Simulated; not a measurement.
The cell is COD entry 1538289, as deposited and not checked against the literature; nothing was relaxed. It differs from other determinations.

Below is the log of a run of the program.

```
V: projections on atomic orbitals take those of the free atom 1s2 2s2 2p6 3s2 3p6 3d3 4s2, of charge +0.00 (hamiltonian.pseudopotentials.projection_atoms)
Se: projections on atomic orbitals take those of the free atom 1s2 2s2 2p6 3s2 3p6 3d10 4s2 4p4, of charge +0.00 (hamiltonian.pseudopotentials.projection_atoms)
LAPW: plane waves up to 9.131 Å⁻¹, error target 5.0e-4 eV per atom; small_component_spin mean_spin; V in spheres of 1.236 Å, 13 of its electrons in bands, Dirac shells []; Se in spheres of 1.235 Å, 24 of its electrons in bands, Dirac shells []
Engine: dft
Pseudopotentials: kind: all_electron
Pseudopotential: V, LAPW, valence charge 13, Koelling and Harmon's equation, gaussian nucleus
Pseudopotential: Se, LAPW, valence charge 24, Koelling and Harmon's equation, gaussian nucleus
Functional definition: PBE
  parameter kappa = 0.804
  parameter beta = 0.06672455060314922
  exchange = pbe_x(kappa = kappa, mu = beta*pi^2/3)
  correlation = pbe_c(beta = beta)
Crystal: 3 atoms, lattice volume = 59.794 Å³
Basis set: ecut = 317.64236060972974 eV, 749 PW (Γ), exchange–correlation at level 2
Bands: 38, of which v1, the nominal top of the filled ones, is band 31 counted from 1 (30 counted from 0)
Symmetry: 12 space group operations
Space group: P-3m1 (ITA 164), of the structure as read, at distance tolerance 3.9e-5 Å
Magnetic group: BNS 164.85 (UNI 1315), of the structure as read, at distance tolerance 3.9e-5 Å
k-points: 84 of 726
Non-local potential: V, projectors of the file, none
Non-local potential: Se, projectors of the file, none
Initial density: superposition of atomic densities (chi_scale 0.1, normalization cell, long waves kept (reshape's long-wave potential 0.10 eV rms))
Starting moments: Σ|m| = 1.5 μB on 1 of 3 sites
Initial wavefunctions: plane waves of lowest kinetic energy (no species holds an atomic orbital)
Functional: x = pbe(κ = 0.804, μ = 0.2195149727645171), c = pbe(β = 0.06672455060314922)
iter 1 solved again at ethr=2.69e-3 eV; its pass at ethr=1.00e-1 eV (dr2=1.64e0 eV) is discarded
SCF iter   1: F=—  HF=-158085.885179 eV  |F-HF|=—  |Δ(HF+E_count)|=         —  Δρ=2.24e-2 (↑1.63e-2 ↓2.24e-2)  dr2=1.64e0  dr2_m=1.12e-1  M=0.665 μB ∫|m|=0.867 μB  β_m=0.30  ethr=2.69e-3  ⟨swp⟩=2.0  Hψ=41253  notcnv=0
Mixer restart at iter 1: flushing history
preconditioner: auto → Kerker (q_TF=auto, 2.737 Å⁻¹)  [metal: Δε(μ)=0.023 eV  Ē_g=9.417 eV  σ=0.050 eV  W_gap=0.11  n_scr=22 (ndim 8)  ℏωp=19.8 eV  f_vac=0.058  D(μ)=1.63/eV (n_scr^D=10)]
spin=Collinear: Kerker preconditioning applied to the charge; magnetization (m = ρ↑ − ρ↓) channel mixes plain (no charge-response kernel on spin).
SCF iter   2: F=—  HF=-158085.753487 eV  |F-HF|=—  |Δ(HF+E_count)|=   1.32e-1  Δρ=1.72e-2 (↑1.21e-2 ↓1.72e-2)  dr2=1.22e0  dr2_m=5.42e-2  M=0.666 μB ∫|m|=0.877 μB  β_m=0.65  ethr=2.69e-3  ⟨swp⟩=2.0  Hψ=19796  notcnv=0
SCF iter   3: F=—  HF=-158085.518752 eV  |F-HF|=—  |Δ(HF+E_count)|=   2.35e-1  Δρ=4.28e-3 (↑4.28e-3 ↓4.01e-3)  dr2=1.79e-1  dr2_m=3.86e-4  M=0.632 μB ∫|m|=0.843 μB  β_m=0.73  ethr=2.01e-3  ⟨swp⟩=2.8  Hψ=19839  notcnv=0  defer=1
SCF iter   4: F=—  HF=-158085.501913 eV  |F-HF|=—  |Δ(HF+E_count)|=         —  Δρ=3.65e-3 (↑3.65e-3 ↓2.22e-3)  dr2=1.19e-1  dr2_m=5.69e-4  M=0.653 μB ∫|m|=0.874 μB  β_m=0.62  ethr=2.94e-4  ⟨swp⟩=2.1  Hψ=19997  notcnv=0
the basis was enlarged: its passes take 1.3 MiB over the memory plan, 2 of 2 planned eigensolver slots
SCF iter   5: F=—  HF=-158085.482571 eV  |F-HF|=—  |Δ(HF+E_count)|=   1.93e-2  Δρ=1.50e-3 (↑1.48e-3 ↓1.50e-3)  dr2=1.43e-2  dr2_m=9.51e-5  M=0.637 μB ∫|m|=0.848 μB  β_m=0.63  ethr=1.96e-4  ⟨swp⟩=2.0  Hψ=19976  notcnv=0
SCF iter   6: F=—  HF=-158085.481670 eV  |F-HF|=—  |Δ(HF+E_count)|=   9.01e-4  Δρ=9.24e-4 (↑9.24e-4 ↓8.28e-4)  dr2=3.96e-3  dr2_m=2.25e-5  M=0.641 μB ∫|m|=0.853 μB  β_m=0.74  ethr=2.34e-5  ⟨swp⟩=2.0  Hψ=18827  notcnv=0
SCF iter   7: F=—  HF=-158085.483141 eV  |F-HF|=—  |Δ(HF+E_count)|=   1.47e-3  Δρ=3.71e-4 (↑3.69e-4 ↓3.71e-4)  dr2=6.27e-4  dr2_m=7.91e-7  M=0.641 μB ∫|m|=0.854 μB  β_m=0.87  ethr=6.49e-6  ⟨swp⟩=2.6  Hψ=19226  notcnv=0
SCF iter   8: F=—  HF=-158085.483556 eV  |F-HF|=—  |Δ(HF+E_count)|=   4.15e-4  Δρ=1.56e-4 (↑1.56e-4 ↓1.20e-4)  dr2=7.80e-5  dr2_m=7.66e-7  M=0.641 μB ∫|m|=0.854 μB  β_m=0.93  ethr=1.03e-6  ⟨swp⟩=3.0  Hψ=19711  notcnv=0
SCF iter   9: F=—  HF=-158085.483603 eV  |F-HF|=—  |Δ(HF+E_count)|=   4.75e-5  Δρ=5.15e-5 (↑5.15e-5 ↓4.68e-5)  dr2=9.07e-6  dr2_m=3.01e-8  M=0.641 μB ∫|m|=0.855 μB  β_m=0.97  ethr=1.28e-7  ⟨swp⟩=3.0  Hψ=19498  notcnv=0
SCF iter  10: F=—  HF=-158085.483613 eV  |F-HF|=—  |Δ(HF+E_count)|=   9.85e-6  Δρ=2.18e-5 (↑2.18e-5 ↓1.68e-5)  dr2=1.97e-6  dr2_m=8.50e-9  M=0.641 μB ∫|m|=0.855 μB  β_m=0.98  ethr=1.49e-8  ⟨swp⟩=3.0  Hψ=20156  notcnv=0
SCF iter  11: F=—  HF=-158085.483614 eV  |F-HF|=—  |Δ(HF+E_count)|=   4.78e-7  Δρ=1.01e-5 (↑1.01e-5 ↓6.36e-6)  dr2=3.53e-7  dr2_m=3.31e-9  M=0.641 μB ∫|m|=0.855 μB  β_m=0.89  ethr=3.22e-9  ⟨swp⟩=2.8  Hψ=18977  notcnv=0
iter 12 solved again at ethr=2.40e-11 eV; its pass at ethr=5.79e-10 eV (dr2=1.46e-8 eV) is discarded
SCF iter  12: F=—  HF=-158085.483613 eV  |F-HF|=—  |Δ(HF+E_count)|=   1.36e-8  Δρ=1.75e-6 (↑1.66e-6 ↓1.75e-6)  dr2=1.46e-8  dr2_m=9.83e-12  M=0.641 μB ∫|m|=0.855 μB  β_m=0.88  ethr=2.40e-11  ⟨swp⟩=2.0  Hψ=32114  notcnv=0
SCF iter  13: F=-158085.483613 eV  HF=-158085.483614 eV  |F-HF|=1.55e-8  |Δ(HF+E_count)|=   7.13e-9  Δρ=1.31e-6 (↑1.31e-6 ↓1.30e-6)  dr2=1.13e-8  dr2_m=2.96e-12  M=0.641 μB ∫|m|=0.855 μB  ethr=2.39e-11  ⟨swp⟩=2.8  Hψ=18978  notcnv=0
SCF 1 converged in 13 iterations: F = -158085.483613 eV  dr2 = 1.13e-8
NSCF: frozen V_eff on 65 k-points
SCF converged after 13 iterations
Magnetization: 0.6412 μB (30.8206 up, 30.1794 down)
Absolute magnetization: 0.8547 μB (∫|ρ↑−ρ↓|)
Spin contamination: 0.0247 ħ² per cell (⟨S²⟩ above its minimum at these occupations)
Per-site moments (μB) at R_I (Å): [(0.656373686381535, 1.2360186059315106), (-0.03860823163844884, 1.2345349801183927), (-0.03860823163844884, 1.2345349801183927)]
Free energy (F): -158085.483613 eV
Harris-Foulkes:  -158085.483614 eV  (|F-HF|=1.55e-8)
Internal energy: -158085.471517 eV  (E = F + TS)
E sigma→0 (E₀):  -158085.477565 eV
Entropy (-TS):   -0.012097 eV (-4.032 meV/atom)
Fermi energy:    11.455470 eV
--- Per-component energies (eV) ---
  E_band       = -3308.236255
  E_kinetic    = 161496.862882
  E_xc         = -6028.519827
  E_electrostatic = -313553.814571  (all electrons and nuclei)
  E_smearing   = -0.012097  (= −TS)
  E_closure    = 0.000000  (closes the sum)
  E_atoms      = -158068.027586  (free atoms, spherical and without spin; not in F)
  Σ components = -158085.483613   (vs F -158085.483613, Δ=0.00e0)
  Basis errors (estimates in eV, not in F): energy 2.4e-4 per atom: plane waves 2.1e-4 (1.1e-4 summed), levels above the bands 1.4e-74, relativity 1.8e-8, radial functions 2.8e-5, core shells 4.6e-7; eigenvalues (radial functions only) 8.1e-7; not estimated: angular momenta, meshes, grids; target (lapw.basis_error) 5.0e-4; muffin-tin radii V 1.236 Å, Se 1.235 Å
--- Forces (eV/Å), atoms counted from 1 ---
  atom   1  V      0.00000000    -0.00000000     0.00000000
  atom   2  Se     0.00000000    -0.00000000     0.35431813
  atom   3  Se    -0.00000000     0.00000000    -0.35431813
  max |Σ_I F_I| component: 2.31e-18 eV/Å
--- Stress (GPa, compression-positive) ---
        1.879187      -0.000000       0.000000
       -0.000000       1.879187      -0.000000
        0.000000      -0.000000       4.661905
  P = ⅓ Tr σ = 2.8068 GPa (28.068 kbar)
--- Band table (eV; the first three rows and the last of 168) ---
  k-point 0 ↑: bands = ["-196.5482", "-196.5482", "-136.0291", "-136.0291", "-136.0291", "-136.0291", "-135.9877", "-135.9877", "-53.5847", "-36.2520", "-36.2520", "-36.2514", "-36.2514", "-36.2232", "-36.2232", "-36.2227", "-36.2227", "-36.2096", "-36.2090", "-27.4269", "-27.4269", "-27.3709", "-3.2161", "-1.7819", "5.3956", "8.8667", "8.8667", "10.9621", "10.9621", "11.0025", "11.0821", "12.2606", "12.2606", "14.6089", "14.6089", "17.6511", "17.6803", "21.2248"]
  k-point 1 ↑: bands = ["-196.5482", "-196.5482", "-136.0291", "-136.0291", "-136.0291", "-136.0291", "-135.9877", "-135.9877", "-53.5847", "-36.2520", "-36.2520", "-36.2514", "-36.2514", "-36.2231", "-36.2231", "-36.2228", "-36.2228", "-36.2096", "-36.2090", "-27.4269", "-27.4269", "-27.3709", "-3.1574", "-1.8841", "5.6456", "8.8735", "8.8735", "10.1638", "10.9605", "10.9605", "11.5088", "12.2176", "12.2176", "14.6707", "14.6707", "17.7208", "18.1647", "21.2206"]
  k-point 2 ↑: bands = ["-196.5482", "-196.5482", "-136.0291", "-136.0291", "-136.0291", "-136.0291", "-135.9877", "-135.9877", "-53.5847", "-36.2520", "-36.2520", "-36.2514", "-36.2514", "-36.2231", "-36.2231", "-36.2228", "-36.2228", "-36.2095", "-36.2091", "-27.4269", "-27.4269", "-27.3709", "-3.0062", "-2.1187", "6.2953", "8.8872", "8.8872", "9.0600", "10.9572", "10.9572", "11.6876", "12.1361", "12.1361", "14.7914", "14.7914", "17.8882", "19.1572", "21.1173"]
  k-point 83 ↓: bands = ["-196.5525", "-196.5525", "-136.0360", "-136.0360", "-136.0360", "-136.0360", "-135.9890", "-135.9890", "-52.9076", "-36.2611", "-36.2603", "-36.2598", "-36.2596", "-36.2296", "-36.2296", "-36.2292", "-36.2285", "-36.2109", "-36.2109", "-26.8486", "-26.8314", "-26.6540", "-1.0733", "-1.0172", "6.4073", "6.6413", "7.3676", "7.9155", "8.8464", "9.0453", "12.1965", "12.5275", "12.6204", "14.1933", "14.7374", "17.9765", "18.3472", "19.6367"]
--- Löwdin populations: 3 sites ---
  site symbol       q [e]    m [muB]
     0      V     22.4111     0.7575
     1     Se     34.2053    -0.0620
     2     Se     34.2053    -0.0620
  spilling = 0.001959 (of n_electrons = 91.000000)
```

The cell and starting positions:

```
CELL_PARAMETERS angstrom
3.35500 0.00000 0.00000
-1.67750 2.90552 0.00000
0.00000 0.00000 6.13400
ATOMIC_POSITIONS crystal
V 0.00000 0.00000 0.00000
Se 0.33333 0.66667 0.25000
Se 0.66667 0.33333 0.75000
```

Parts of the input that the log doesn't repeat:

```yaml
  band_path:
    path:
      - [0.0, 0.0, 0.0]
      - [0.5, 0.0, 0.0]
      - [0.3333333333, 0.3333333333, 0.0]
      - [0.0, 0.0, 0.0]
      - [0.0, 0.0, 0.5]
      - [0.5, 0.0, 0.5]
      - [0.3333333333, 0.3333333333, 0.5]
      - [0.0, 0.0, 0.5]
      - [0.5, 0.0, 0.5]
    npoints: 8
output:
  forces: true
  stress: true
  eigenvalues: true
  populations: true
  dos: { projected: true, de: 0.2, e_range: [-14, 8] }
```

Q: Write the input that produced this log.

A: 
```yaml
crystal:
  lattice:
    - [3.3550020656, 0.0, 0.0]
    - [-1.6775010328, 2.9055170186, 0.0]
    - [0.0, 0.0, 6.134]
  atoms:
    - { symbol: V, position: [0.0, 0.0, 0.0], spin: 1.5 }
    - { symbol: Se, position: [0.3333333333, 0.6666666667, 0.25] }
    - { symbol: Se, position: [0.6666666667, 0.3333333333, 0.75] }
magnetization:
  spin_polarized: true
kpoints:
  mp_grid: { grid: [11, 11, 6] }
  band_path:
    path:
      - [0.0, 0.0, 0.0]
      - [0.5, 0.0, 0.0]
      - [0.3333333333, 0.3333333333, 0.0]
      - [0.0, 0.0, 0.0]
      - [0.0, 0.0, 0.5]
      - [0.5, 0.0, 0.5]
      - [0.3333333333, 0.3333333333, 0.5]
      - [0.0, 0.0, 0.5]
      - [0.5, 0.0, 0.5]
    npoints: 8
scf:
  occupations: { method: fermi_dirac, width: 0.05 }
hamiltonian:
  xc: pbe
  pseudopotentials: { kind: all_electron, lapw: { basis_error: 0.0005 } }
output:
  forces: true
  stress: true
  eigenvalues: true
  populations: true
  dos: { projected: true, de: 0.2, e_range: [-14, 8] }
```
This is the input that was run; digits and keys that the log doesn't show could differ in an equivalent one.

Timing: the run behind this (3 atoms in its input) took 1.8 min on one thread (processor not recorded). The program was a development build.
